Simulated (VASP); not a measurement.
Crystal: ScS.

```
Sc S
1.0
     0.00000    2.58300    2.58300
     2.58300    0.00000    2.58300
     2.58300    2.58300    0.00000
Sc S
1 1
Direct
  0.50000 0.50000 0.50000
  0.00000 0.00000 0.00000
```

| Item | Value |
| --- | --- |
| Program | VASP 6.6.1 |
| Task | relaxation of cell and atoms |
| Functional | vdW-DF |
| Potentials or basis | VASP PAW PBE potentials, release 64 (Sc_sv, S) |
| Cutoff | 600 eV |
| k mesh | 9 × 9 × 9 |
| Occupations | fermi-dirac, width 0.05 eV |
| Spin | no spin polarisation |

At the start: pressure 7.8 GPa; volume 17.23 Å³/atom.

Problem. How do energy, volume and symmetry change on relaxing?

Solution. Over 6 steps the energy falls by 30.0 meV/atom and the volume is 18.55 Å³/atom (+7.6 %); space group Fm-3m (No. 225, to 0.05 Å).

The path:
```csv
step,energy change (eV),largest force (eV/Å),pressure (GPa),volume (Å³)
1,0.0000,0.0000,7.81,34.47
2,-0.0386,0.0000,-3.79,38.83
3,-0.0599,0.0000,0.05,37.09
4,-0.0599,0.0000,-0.17,37.15
5,-0.0599,0.0000,0.08,37.05
6,-0.0599,0.0000,-0.01,37.09
```

Final structure:
```
CELL_PARAMETERS angstrom
0.00000 2.64704 2.64704
2.64704 0.00000 2.64704
2.64704 2.64704 0.00000
ATOMIC_POSITIONS crystal
Sc 0.50000 0.50000 0.50000
S 0.00000 0.00000 0.00000
```

Caveat: the PAW data sets were made with another functional, which shifts forces and pressure a little.

The vdW-DF cell relaxation behind this (2 atoms in its input) took 4.5 min (wall time) on one MPI rank of Intel Xeon Platinum 8559C (Emerald Rapids). The command was `mpirun -np 1 vasp_std > vasp.out`. The host was shared, so the time is rough.
